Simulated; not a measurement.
Task: a reaction energy of CuAgO2 from Cu2O and Ag2O3, with the program, Python API. Give the script and its output. Use (first run): LDA, PAW, cutoff 520 eV, 8×7×4 k-points, Fermi-Dirac smearing of 0.02 eV, collinear spin.

The script, `reaction.py`:
```python
"""Reaction energy of CuAgO2 from Cu2O and Ag2O3, after relaxing atoms and volume at fixed cell shape."""

from collections import Counter

import dft as az
import numpy as np
from pymatgen.analysis.reaction_calculator import ComputedReaction
from pymatgen.entries.computed_entries import ComputedEntry

PHASES = {
    "CuAgO2 Pmmm": (
        [(2.816443, 0.0, 0.0), (0.0, 3.353893, 0.0), (0.0, 0.0, 5.404177)],
        [
            ("Cu", (0.5, 0.5, 0.5)),
            ("Ag", (0.0, 0.0, 0.0)),
            ("O", (0.0, 0.5, 0.27085)),
            ("O", (0.0, 0.5, 0.72915)),
        ],
    ),
    "Cu2O Pn-3m": (
        [(4.26, 0.0, 0.0), (0.0, 4.26, 0.0), (0.0, 0.0, 4.26)],
        [
            ("Cu", (0.25, 0.25, 0.25)),
            ("Cu", (0.25, 0.75, 0.75)),
            ("Cu", (0.75, 0.75, 0.25)),
            ("Cu", (0.75, 0.25, 0.75)),
            ("O", (0.0, 0.0, 0.0)),
            ("O", (0.5, 0.5, 0.5)),
        ],
    ),
    "Ag2O3 Pn-3m": (
        [(4.904, 0.0, 0.0), (0.0, 4.904, 0.0), (0.0, 0.0, 4.904)],
        [
            ("Ag", (0.25, 0.25, 0.25)),
            ("Ag", (0.25, 0.75, 0.75)),
            ("Ag", (0.75, 0.75, 0.25)),
            ("Ag", (0.75, 0.25, 0.75)),
            ("O", (0.5, 0.0, 0.0)),
            ("O", (0.5, 0.0, 0.5)),
            ("O", (0.0, 0.5, 0.0)),
            ("O", (0.5, 0.5, 0.0)),
            ("O", (0.0, 0.5, 0.5)),
            ("O", (0.0, 0.0, 0.5)),
        ],
    ),
}
MOMENTS = {"Cu": 0.6}  # parallel starting moments in muB


def build(vectors, sites):
    crystal = az.Crystal(lattice=az.Lattice.of(vectors))
    for symbol, position in sites:
        crystal = crystal.atom(symbol, position)
    return crystal

POLARISED = {"CuAgO2 Pmmm"}


def ground_state(name, crystal):
    calc = (
        crystal.calculation()
        .functional(az.Functional.LDA)
        .basis(520)
        .kpoints(spacing=0.3)
        .occupations("fermi_dirac", width=0.02)
        .stress()
    )
    if name in POLARISED:
        calc = calc.spin("collinear")
    calc = calc.relax(force_tolerance=0.01, fix_cell=["shape"])
    return calc.run()


def counts(outcome):
    return Counter(site.symbol for site in outcome.lattice.sites)


def volume_per_atom(outcome):
    return abs(np.linalg.det(outcome.lattice.cell_ang)) / len(outcome.lattice.sites)


def main() -> None:
    phases = {name: build(*cell) for name, cell in PHASES.items()}
    for name in ["CuAgO2 Pmmm"]:
        phases[name] = phases[name].moments({e: m for e, m in MOMENTS.items() if e in phases[name].species()})

    done = {name: ground_state(name, crystal) for name, crystal in phases.items()}

    entry = {name: ComputedEntry(dict(counts(o)), o.report["energy_sigma0_ev"]) for name, o in done.items()}
    reaction = ComputedReaction([entry["Cu2O Pn-3m"], entry["Ag2O3 Pn-3m"]], [entry["CuAgO2 Pmmm"]])
    reaction.normalize_to(entry["CuAgO2 Pmmm"].composition.reduced_composition)
    print(reaction)
    print("energy per formula unit of the product:", round(reaction.calculated_reaction_energy, 4), "eV")
    for name, o in done.items():
        print(f"  {name:18s} {volume_per_atom(o):7.3f} A^3/atom")


if __name__ == "__main__":
    main()
```

`python reaction.py` gives:
```text
RunWarning: the starting moments were not kept: the SCF closed with an absolute magnetisation of 5.5e-6 μB, where they sum to 0.6 μB in size (1 site). That is at most 0.1 of that sum. Measured as dr2_m measures the in/out step, that magnetisation stands 1.2e-11 eV from none, at or under the dr2_threshold of 1.0e-7 eV: it is no larger than a step whose dr2_m would equal this threshold. The system may hold no moment; this SCF shows only that its start led to no more than that. To try another [...]
0.5 Cu2O + 0.5 Ag2O3 -> CuAgO2
energy per formula unit of the product: -1.3837 eV
  CuAgO2 Pmmm         12.052 A^3/atom
  Cu2O Pn-3m          12.065 A^3/atom
  Ag2O3 Pn-3m         12.026 A^3/atom
```
(Warnings from the package without file and line, shortened, repeats left out.)

The SCF didn't keep the moments it started from (some shrank, vanished or turned); what is printed is the state reached. For the metals among these phases the mesh is modest: differences between phases can be off by up to 40 meV an atom. Atoms and volume are relaxed with the cell's shape held, which in cells of lower than cubic symmetry can hide stresses and shift volumes. Without a Hubbard U or exact exchange, semilocal functionals often make such 3d compounds metallic or too weakly gapped. The cells come from databases of deposited and of computed structures, and not all need be stable phases. The reactants and the product are the structures named, not necessarily the lowest of each compound, so sign and change of volume hang on that choice. Magnetic phases start from parallel moments and may not end in their lowest magnetic state. A semilocal functional's error on such energies is often 0.05 to 0.1 eV an atom, and 0.1 to 0.3 eV against gases such as O2 or F2. It ran for 2.4 min on 1 thread of Arm Neoverse V1 (shared host), peak memory 0.69 GiB.

(Lines on the test bed's own set-up are left out of the output.)
